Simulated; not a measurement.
# CdS: relaxing cell and atoms

Aim: for CdS, one run (relaxing cell and atoms).

Method: DFT PBEsol, scalar-relativistic, plane waves, PAW.

**Measured values to compare with.**

From a printed reference work, data compilation, for a bulk crystal of CdS at 300 K: lattice constant a 4.1354 ± 0.0008 Å; lattice constant c 6.712 ± 0.0007 Å.

The results are compared with them further down.

### 1 The structure to begin with

It takes space group P6_3mc (No. 186, hexagonal). The conventional cell has a = 4.150 Å, b = 4.150 Å, c = 6.737 Å, α = 90.00°, β = 90.00°, γ = 120.00°. Cd (site symmetry 3m) has 4 S at 2.53 to 2.54 Å as nearest neighbours. S (site symmetry 3m) has 4 Cd at 2.53 to 2.54 Å as nearest neighbours.

As a file:

```
Cd S
1.0
     4.15000    0.00000    0.00000
    -2.07500    3.59401    0.00000
     0.00000    0.00000    6.73700
Cd S
2 2
Direct
  0.33333 0.66667 0.00000
  0.66667 0.33333 0.50000
  0.33333 0.66667 0.37500
  0.66667 0.33333 0.87500
```

The structure rests on an entry of the Crystallography Open Database; cell or positions may have been set otherwise for this series.

### 2 Relaxing cell and atoms: CdS, no spin

Contents of input.yaml:

```yaml
crystal:
  lattice:
    - [4.15, 0.0, 0.0]
    - [-2.075, 3.5940054257, 0.0]
    - [0.0, 0.0, 6.737]
  atoms:
    - { symbol: Cd, position: [0.3333333333, 0.6666666667, 0.0] }
    - { symbol: Cd, position: [0.6666666667, 0.3333333333, 0.5] }
    - { symbol: S, position: [0.3333333333, 0.6666666667, 0.375] }
    - { symbol: S, position: [0.6666666667, 0.3333333333, 0.875] }
scf:
  occupations: { method: gaussian, width: 0.02 }
output:
  forces: true
  stress: true
  eigenvalues: true
  write_density: true
  write_potential: true
  elf: true
  volumetric_format: npy
kpoints:
  mp_grid: { grid: [9, 9, 6] }
hamiltonian:
  xc: pbesol
relax:
  f_tol: 0.01
  adjacent_minimum: "off"
  cell: { stress_tol: 0.05 }
```

Started as:

```console
> dft run input.yaml --threads 1 --pin off --max-ram 3072MiB --backend cpu --events-out ev --progress --plain --runs-dir out
```

The log of the run:

```text
Warning: RAYON_NUM_THREADS=1 ignored (pool sized by the plan → 1); use --threads N
Engine: dft, x86_64-unknown-linux-gnu
Pseudopotentials: kind: paw
Pseudopotential: Cd, paw, valence charge 20, recommended cutoff 420 eV (normal), Cd.paw
Pseudopotential: S, paw, valence charge 6, recommended cutoff 420 eV (normal), S.paw
Functional definition: PBEsol
  exchange = pbesol_x
  correlation = pbesol_c
Crystal: 4 atoms, lattice volume = 100.483 Å³
Basis set: ecut = 420 eV, 1973 PW (Γ), exchange–correlation on 60×60×96 points (8 copies of the dense FFT grid, shifted against one another)
Bands: 32, of which v1, the nominal top of the filled ones, is band 26 counted from 1 (25 counted from 0)
Symmetry: 12 space group operations
Space group: P63mc (ITA 186), of the structure as read, at distance tolerance 4.6e-5 Å
k-points: 48 of 486 (time reversal used)
Non-local potential: Cd, projectors of the file, l = 0: 3, l = 1: 2, l = 2: 2, l = 3: 1
Non-local potential: S, projectors of the file, l = 0: 2, l = 1: 2, l = 2: 2
PAW form: soft (Blöchl's): semilocal exchange-correlation on the pseudo side does not see the compensation charge
PAW frozen core: Cd, regenerated for the run's functional, and the local potential with it (the file was generated under x = pbe(κ = 0.804, μ = 0.2195149727645171), c = pbe(β = 0.06672455060314922))
PAW frozen core: S, regenerated for the run's functional, and the local potential with it (the file was generated under x = pbe(κ = 0.804, μ = 0.2195149727645171), c = pbe(β = 0.06672455060314922))
PAW one-centre angular grid: Cd, 590 points (default); XC on 64 Gauss nodes
PAW one-centre angular grid: S, 110 points (default); XC on 64 Gauss nodes
Initial density: superposition of atomic densities (neutral atoms: chi_scale 0, normalization atom), corrected by the library's trained network
Initial wavefunctions: pseudopotential atomic-orbital guess
Functional: x = pbesol(κ = 0.804, μ = 0.12345679012345678), c = pbesol(β = 0.046)
SCF iter   1: F=—  HF=-18140.457657 eV  |F-HF|=—  |Δ(HF+E_count)|=         —  Δρ=5.21e-3  dr2=3.72e-2  ethr=1.77e-3  ⟨swp⟩=6.2  Hψ=6319  notcnv=0
preconditioner: auto → Resta (q_TF=auto, 2.445 Å⁻¹)  ε∞=4.7  [insulator: Δε(μ)=0.987 eV  Ē_g=11.481 eV  σ=0.020 eV  W_gap=1.00  n_scr=22 (ndim 8)  ℏωp=22.2 eV  f_vac=0.131  D(μ)=0.00/eV (n_scr^D=0)  ε∞_Penn≈4.7]
SCF iter   2: F=—  HF=-18140.448496 eV  |F-HF|=—  |Δ(HF+E_count)|=   9.16e-3  Δρ=1.99e-3  dr2=6.35e-3  ethr=7.14e-5  ⟨swp⟩=2.9  Hψ=2898  notcnv=0  defer=82
SCF iter   3: F=—  HF=-18140.446899 eV  |F-HF|=—  |Δ(HF+E_count)|=   1.60e-3  Δρ=4.69e-4  dr2=2.61e-4  ethr=1.22e-5  ⟨swp⟩=2.0  Hψ=2459  notcnv=0  defer=82
SCF iter   4: F=—  HF=-18140.446979 eV  |F-HF|=—  |Δ(HF+E_count)|=   8.02e-5  Δρ=2.02e-4  dr2=5.88e-5  ethr=5.01e-7  ⟨swp⟩=2.8  Hψ=2308  notcnv=0  defer=82
SCF iter   5: F=—  HF=-18140.447044 eV  |F-HF|=—  |Δ(HF+E_count)|=   6.52e-5  Δρ=5.18e-5  dr2=3.75e-6  ethr=1.13e-7  ⟨swp⟩=2.6  Hψ=2491  notcnv=0  defer=82
SCF iter   6: F=—  HF=-18140.447052 eV  |F-HF|=—  |Δ(HF+E_count)|=   7.77e-6  Δρ=1.43e-5  dr2=2.91e-7  ethr=7.21e-9  ⟨swp⟩=2.0  Hψ=2318  notcnv=0  defer=82
SCF iter   7: F=-18140.447053 eV  HF=-18140.447053 eV  |F-HF|=3.63e-8  |Δ(HF+E_count)|=   6.71e-7  Δρ=3.15e-6  dr2=1.42e-8  ethr=1.92e-10  ⟨swp⟩=12.5  Hψ=10736  notcnv=0
SCF 1 converged in 7 iterations: F = -18140.447053 eV  dr2 = 1.42e-8
relax step   1: F+E_penalty+E_count = -18140.44705275 eV  Δ(F+E_penalty+E_count) = +0.000e0 eV  max|allowed force component| = 6.555e-2 eV/Å  Δτ_max = 0.0000 Å  P = -0.978 GPa  Ω = 100.483 Å³  (7 SCF iters, dr2 threshold 1.00e-7 eV, accepted)
Crystal: 4 atoms, lattice volume = 98.753 Å³
Basis set: ecut = 420 eV, 1943 PW (Γ), exchange–correlation on 60×60×96 points (8 copies of the dense FFT grid, shifted against one another)
Initial density: handed on by an earlier stage of this run
Initial wavefunctions: those handed on with the density
iter 1 solved again at ethr=6.13e-7 eV; its pass at ethr=3.10e-3 eV (dr2=3.19e-4 eV) is discarded
SCF iter   1: F=—  HF=-18140.453392 eV  |F-HF|=—  |Δ(HF+E_count)|=         —  Δρ=5.45e-4  dr2=3.44e-4  ethr=6.13e-7  ⟨swp⟩=2.0  Hψ=7394  notcnv=0
preconditioner: auto → Resta (q_TF=auto, 2.452 Å⁻¹)  ε∞=4.7  [insulator: Δε(μ)=1.095 eV  Ē_g=11.586 eV  σ=0.020 eV  W_gap=1.00  n_scr=22 (ndim 8)  ℏωp=22.4 eV  f_vac=0.112  D(μ)=0.00/eV (n_scr^D=0)  ε∞_Penn≈4.7]
SCF iter   2: F=—  HF=-18140.453325 eV  |F-HF|=—  |Δ(HF+E_count)|=   6.63e-5  Δρ=2.50e-4  dr2=8.30e-5  ethr=6.13e-7  ⟨swp⟩=2.0  Hψ=1797  notcnv=0
SCF iter   3: F=—  HF=-18140.453317 eV  |F-HF|=—  |Δ(HF+E_count)|=   8.21e-6  Δρ=8.10e-5  dr2=9.86e-6  ethr=1.60e-7  ⟨swp⟩=2.0  Hψ=1815  notcnv=0
SCF iter   4: F=—  HF=-18140.453322 eV  |F-HF|=—  |Δ(HF+E_count)|=   4.64e-6  Δρ=3.03e-5  dr2=1.19e-6  ethr=1.90e-8  ⟨swp⟩=3.0  Hψ=2744  notcnv=0
SCF iter   5: F=-18140.453323 eV  HF=-18140.453323 eV  |F-HF|=1.85e-7  |Δ(HF+E_count)|=   9.74e-7  Δρ=1.07e-5  dr2=1.04e-7  ethr=7.69e-10  ⟨swp⟩=9.0  Hψ=10182  notcnv=0
SCF 2 converged in 5 iterations: F = -18140.453323 eV  dr2 = 1.04e-7
relax step   2: F+E_penalty+E_count = -18140.45332295 eV  Δ(F+E_penalty+E_count) = -6.270e-3 eV  max|allowed force component| = 2.231e-2 eV/Å  Δτ_max = 0.0026 Å  P = +0.041 GPa  Ω = 98.753 Å³  energy of the carried Pulay correction = +2.433e-4 eV  (5 SCF iters, dr2 threshold 4.00e-7 eV, accepted)
Crystal: 4 atoms, lattice volume = 98.801 Å³
iter 1 solved again at ethr=9.79e-9 eV; its pass at ethr=3.10e-3 eV (dr2=5.09e-6 eV) is discarded
SCF iter   1: F=—  HF=-18140.453400 eV  |F-HF|=—  |Δ(HF+E_count)|=         —  Δρ=9.13e-5  dr2=5.23e-6  ethr=9.79e-9  ⟨swp⟩=2.8  Hψ=7157  notcnv=0
preconditioner: auto → Resta (q_TF=auto, 2.451 Å⁻¹)  ε∞=4.7  [insulator: Δε(μ)=1.091 eV  Ē_g=11.585 eV  σ=0.020 eV  W_gap=1.00  n_scr=22 (ndim 8)  ℏωp=22.4 eV  f_vac=0.113  D(μ)=0.00/eV (n_scr^D=0)  ε∞_Penn≈4.7]
SCF iter   2: F=—  HF=-18140.453410 eV  |F-HF|=—  |Δ(HF+E_count)|=   1.05e-5  Δρ=4.69e-5  dr2=1.28e-6  ethr=9.79e-9  ⟨swp⟩=2.2  Hψ=2284  notcnv=0
SCF iter   3: F=—  HF=-18140.453410 eV  |F-HF|=—  |Δ(HF+E_count)|=   1.89e-7  Δρ=7.34e-6  dr2=5.78e-8  ethr=2.46e-9  ⟨swp⟩=2.0  Hψ=2189  notcnv=0
SCF iter   4: F=-18140.453410 eV  HF=-18140.453410 eV  |F-HF|=1.44e-9  |Δ(HF+E_count)|=   1.98e-8  Δρ=2.16e-6  dr2=5.01e-9  ethr=1.01e-10  ⟨swp⟩=7.2  Hψ=8036  notcnv=0
SCF 3 converged in 4 iterations: F = -18140.453410 eV  dr2 = 5.01e-9
relax step   3: F+E_penalty+E_count = -18140.45341033 eV  Δ(F+E_penalty+E_count) = -8.738e-5 eV  max|allowed force component| = 7.889e-3 eV/Å  Δτ_max = 0.0012 Å  P = +0.011 GPa  Ω = 98.801 Å³  energy of the carried Pulay correction = +2.365e-4 eV  (4 SCF iters, dr2 threshold 5.24e-8 eV, accepted)
Basis set: ecut = 420 eV, 1943 PW (Γ), exchange–correlation on 60×60×90 points (8 copies of the dense FFT grid, shifted against one another)
Initial wavefunctions: pseudopotential atomic-orbital guess (no wavefunctions were taken with the density)
iter 1 solved again at ethr=1.21e-7 eV; its pass at ethr=3.10e-3 eV (dr2=6.29e-5 eV) is discarded
SCF iter   1: F=—  HF=-18140.453185 eV  |F-HF|=—  |Δ(HF+E_count)|=         —  Δρ=2.81e-5  dr2=1.31e-7  ethr=1.21e-7  ⟨swp⟩=3.0  Hψ=10435  notcnv=0
preconditioner: auto → Resta (q_TF=auto, 2.451 Å⁻¹)  ε∞=4.7  [insulator: Δε(μ)=1.092 eV  Ē_g=11.585 eV  σ=0.020 eV  W_gap=1.00  n_scr=22 (ndim 8)  ℏωp=22.4 eV  f_vac=0.114  D(μ)=0.00/eV (n_scr^D=0)  ε∞_Penn≈4.7]
SCF iter   2: F=—  HF=-18140.453166 eV  |F-HF|=—  |Δ(HF+E_count)|=   1.94e-5  Δρ=1.33e-5  dr2=3.81e-8  ethr=2.53e-10  ⟨swp⟩=2.0  Hψ=2514  notcnv=0
SCF iter   3: F=—  HF=-18140.453166 eV  |F-HF|=—  |Δ(HF+E_count)|=   1.96e-8  Δρ=3.38e-6  dr2=2.40e-9  ethr=7.32e-11  ⟨swp⟩=2.3  Hψ=2286  notcnv=0
SCF iter   4: F=—  HF=-18140.453166 eV  |F-HF|=—  |Δ(HF+E_count)|=   1.32e-9  Δρ=3.68e-7  dr2=1.44e-10  ethr=4.61e-12  ⟨swp⟩=3.0  Hψ=3124  notcnv=0
SCF iter   5: F=-18140.453166 eV  HF=-18140.453166 eV  |F-HF|=1.46e-11  |Δ(HF+E_count)|=  1.71e-10  Δρ=1.02e-7  dr2=1.94e-11  ethr=1.00e-12  ⟨swp⟩=5.7  Hψ=6121  notcnv=0
SCF 4 converged in 5 iterations: F = -18140.453166 eV  dr2 = 1.94e-11
relax step   4: F+E_penalty+E_count = -18140.45316554 eV  Δ(F+E_penalty+E_count) = +2.448e-4 eV  max|allowed force component| = 7.886e-3 eV/Å  Δτ_max = 0.0000 Å  P = +0.013 GPa  Ω = 98.801 Å³  stress off target by 3.25e-2 GPa  SCF on the basis re-selected at this cell (its energy is not comparable with the rows above)  (5 SCF iters)
basis re-selected at this cell: Δ(F+E_penalty+E_count) = +2.448e-4 eV, ΔP = +0.001 GPa vs the last step (what re-selecting the basis moved, of the pressure what is left beyond the Pulay correction that the steps carried, after the strain that the cell walked since its last selection, with what the two solves' SCF thresholds leave and, on support functions, any second-order correction that the steps lacked; it is no measure of the basis error at this ecutwfc). The dense FFT grid was sized anew with the basis: this SCF ran on 30×30×45 points, the steps before it on 30×30×48, so part of this shift can come from that change (see relax.cell in the input reference). This SCF's stress stands 3.25e-2 GPa from its target on what of the cell is left free (relax.cell.stress_tol is 5.00e-2 GPa) and its largest allowed force component is 7.89e-3 eV/Å (relax.f_tol is 1.00e-2 eV/Å): within both
SCF converged after 5 iterations
Free energy (F): -18140.453166 eV
Harris-Foulkes:  -18140.453166 eV  (|F-HF|=1.46e-11)
Internal energy: -18140.453166 eV  (E = F + TS)
E sigma→0 (E₀):  -18140.453166 eV
Fermi energy:    7.410362 eV
--- Per-component energies (eV) ---
  E_band       = -1015.305003
  E_kinetic    = 1222.738334
  E_local      = -8022.733628  (includes V_loc(G=0)·N_el)
  E_nonlocal   = 130.865264
  E_hartree    = 3679.745951
  E_xc         = -542.566210
  E_vxc        = -616.037840  (∫ρ·V_xc dr)
  E_paw        = -9196.458571  (= ΣΔE_a)
  E_vpaw       = -1089.629030  (= ΣTr[D̂ρ^β])
  E_aug_tail   = 0.000029  (compensation charges beyond the density's cutoff)
  E_ewald      = -5412.852153
  E_core_change = 0.807818  (= ΣΔE_core)
  E_smearing   = -0.000000  (= −TS)
  E_closure    = 0.000000  (closes the sum)
  Σ components = -18140.453166   (vs F -18140.453166, Δ=0.00e0)
--- Forces (eV/Å), atoms counted from 1 ---
  atom   1  Cd    -0.00000000     0.00000000    -0.00788590
  atom   2  Cd     0.00000000    -0.00000000    -0.00788590
  atom   3  S      0.00000000     0.00000000     0.00788700
  atom   4  S     -0.00000000    -0.00000000     0.00788700
  max |Σ_I F_I| component: 2.20e-6 eV/Å
--- Stress (GPa, compression-positive) ---
        0.002481       0.000000      -0.000000
        0.000000       0.002481       0.000000
       -0.000000       0.000000       0.032542
  P = ⅓ Tr σ = 0.0125 GPa (0.125 kbar)
--- Band table (eV; the first three rows and the last of 48) ---
  k-point 0: bands = ["-94.3357", "-94.3357", "-55.4384", "-55.4384", "-55.4383", "-55.4383", "-55.4383", "-55.4377", "-5.5459", "-5.0945", "-0.8579", "-0.8482", "-0.8482", "-0.7612", "-0.7612", "-0.4177", "-0.4177", "-0.3223", "-0.3223", "0.0236", "2.3759", "6.0859", "6.0859", "6.8134", "6.8645", "6.8645", "7.9560", "9.5500", "13.2265", "13.2265", "13.5089", "14.3352"]
  k-point 1: bands = ["-94.3357", "-94.3357", "-55.4384", "-55.4384", "-55.4383", "-55.4383", "-55.4383", "-55.4377", "-5.5150", "-5.1235", "-0.8441", "-0.8441", "-0.8391", "-0.7689", "-0.7689", "-0.4098", "-0.4098", "-0.3271", "-0.3271", "-0.1255", "2.6838", "6.1347", "6.1347", "6.2374", "6.8086", "6.8086", "8.4885", "9.5872", "13.2428", "13.2545", "13.2545", "14.1327"]
  k-point 2: bands = ["-94.3357", "-94.3357", "-55.4384", "-55.4384", "-55.4383", "-55.4383", "-55.4382", "-55.4378", "-5.4309", "-5.2040", "-0.8317", "-0.8317", "-0.7883", "-0.7883", "-0.7724", "-0.4035", "-0.3893", "-0.3893", "-0.3415", "-0.3415", "3.4162", "5.3037", "6.2702", "6.2702", "6.6588", "6.6588", "9.2136", "9.6626", "12.8518", "13.3610", "13.3610", "13.4716"]
  k-point 47: bands = ["-94.3356", "-94.3356", "-55.4388", "-55.4388", "-55.4387", "-55.4387", "-55.4379", "-55.4379", "-4.9895", "-4.9895", "-0.6614", "-0.6614", "-0.6434", "-0.6434", "-0.4128", "-0.4128", "-0.4020", "-0.4020", "0.1881", "0.1881", "2.7498", "2.7498", "4.3564", "4.3564", "5.7076", "5.7076", "11.1641", "11.1641", "12.8162", "12.8162", "13.2613", "13.2613"]
--- Relaxed structure (3 steps of the walk, 3 accepted, 1 SCFs on fresh bases) ---
  F+E_penalty+E_count = -18140.45316554 eV   max|allowed force component| = 7.886e-3 eV/Å   (the final SCF, on the basis selected at the relaxed cell)
  cell:  # Å, volume = 98.8011 Å³
    - [4.122716675886435, 0.0, -6.265006806437388e-18]
    - [-2.0613583379432177, 3.570377373923389, 3.1325034032186953e-18]
    - [-1.0170445989156743e-17, 0.0, 6.7121881059709905]
  atoms:
    - { symbol: Cd, position: [0.33333333333333326, 0.6666666666666665, -0.0005761942617065329] }
    - { symbol: Cd, position: [0.6666666666666666, 0.33333333333333326, 0.4994238057382934] }
    - { symbol: S, position: [0.33333333333333326, 0.6666666666666665, 0.3755761942617065] }
    - { symbol: S, position: [0.6666666666666666, 0.33333333333333326, 0.8755761942617064] }
```

It took 68 s on 1 thread of AMD EPYC 7R43 (Zen 3), shared host; peak memory 0.46 GiB.

Relaxation path:

```csv
step,energy from step 1 (eV/cell),largest force component (eV/Å),pressure (GPa),volume (Å³)
1,0.0000,0.0655,-0.98,100.48
2,-0.0063,0.0223,0.04,98.75
3,-0.0064,0.0079,0.01,98.80
4,-0.0061,0.0079,0.01,98.80
```

Step 1 is the start. Step 4 repeats the geometry before it on a plane-wave basis chosen anew for that cell, so its energy need not be comparable with the rows above.

|  | before | after | change |
| --- | --- | --- | --- |
| a (Å) | 4.150 | 4.123 | -0.7 % |
| b (Å) | 4.150 | 4.123 | -0.7 % |
| c (Å) | 6.737 | 6.712 | -0.4 % |
| volume (Å³/atom) | 25.12 | 24.70 | -1.7 % |
| shortest distance (Å) | 2.526 | 2.521 | -0.2 % |
| space group (0.01 Å) | P6_3mc | P6_3mc | same |

The run keeps the 12 symmetry operations of the start, so it could not have lowered the symmetry.

Density in a lattice plane of the grid's cell (edges 4.12 and 6.71 Å, at 0.333 of the third edge), which holds Cd and S.

Values in e/Å³, 12 rows by 8 columns:
```
 0.22  0.15  0.16  0.31  0.97  0.72  1.00  0.72
 0.16  0.07  0.08  0.26  0.91  0.77  0.99  0.65
 0.08  0.03  0.04  0.12  0.42  0.83  0.72  0.29
 0.05  0.02  0.03  0.07  0.23  0.47  0.40  0.16
 0.09  0.05  0.05  0.14  1.22  6.28  4.36  0.54
 0.18  0.13  0.14  0.27  4.11 23.07 16.04  1.50
 0.22  0.24  0.23  0.24  1.26  6.50  4.51  0.58
 0.16  0.22  0.20  0.14  0.17  0.34  0.28  0.15
 0.08  0.11  0.10  0.06  0.05  0.04  0.04  0.05
 0.05  0.07  0.06  0.04  0.03  0.03  0.03  0.03
 0.09  0.13  0.12  0.08  0.10  0.13  0.12  0.09
 0.18  0.22  0.20  0.20  0.42  0.71  0.64  0.32
```
Columns run along the first of these edges and rows up along the second, over one cell in 8 and 12 even steps from the bottom left corner. Atoms in the plane (fractional): Cd at (0.67, 0.50), S at (0.67, 0.88).

ELF in the same plane.

Ten even steps from ' ' (0.02) to '@' (0.89):
```
::........==%%@@%%**##@@@@##
==......::++@@@@++  ..##@@%%
++..  ..::**@@@@++  ..**@@%%
==..    ::++%%@@%%##%%@@@@##
::      ..--**%%@@@@@@@@%%++
..        ..--==++++++++==::
            ................
..        ....::======--::..
....::::....::==**####++--..
..--++==--..::==##@@@@**==::
::++##**==::..==**####++--..
==**####**--..::==++==--::..
++######**==....::::::::..::
==******++--..............::
::======--::..            ..
....::::..                  
  ......                    
..............::------::....
............--++######**++::
..........::**%%@@@@@@@@%%==
```
Columns run along the first of these edges and rows up along the second, over one cell in 14 and 20 even steps from the bottom left corner. Atoms in the plane (fractional): Cd at (0.67, 0.50), S at (0.67, 0.88).

Both are smooth fields of the valence electrons: close to the nuclei they are not physical.

Outside the cores ELF peaks at 0.88 in the shell around S, 0.8 Å from S.

### 3 Summary of results

```
step  volume (Å³/atom)  pressure (GPa)  energy (eV)  gap on the mesh (eV)  time
   2             24.70             0.0   -18140.453                  1.09  68 s
```

```
            quantity                                                                       value
relaxed cell, step 2  a = 4.123 Å, b = 4.123 Å, c = 6.712 Å, α = 90.00°, β = 90.00°, γ = 120.00°
```

What this shows: Measured lattice constant a of CdS: 4.1354 Å (300 K; a printed reference work, data compilation). This calculation gives 4.123 Å (-0.3 %). Measured lattice constant c of CdS: 6.712 Å (300 K; a printed reference work, data compilation). This calculation gives 6.712 Å (0.0 %). That is the cell relaxed with PBEsol, without thermal expansion or zero-point motion.

These are semilocal Kohn-Sham gaps, which aren't the measured quantity. Such gaps usually fall short of the measured ones.
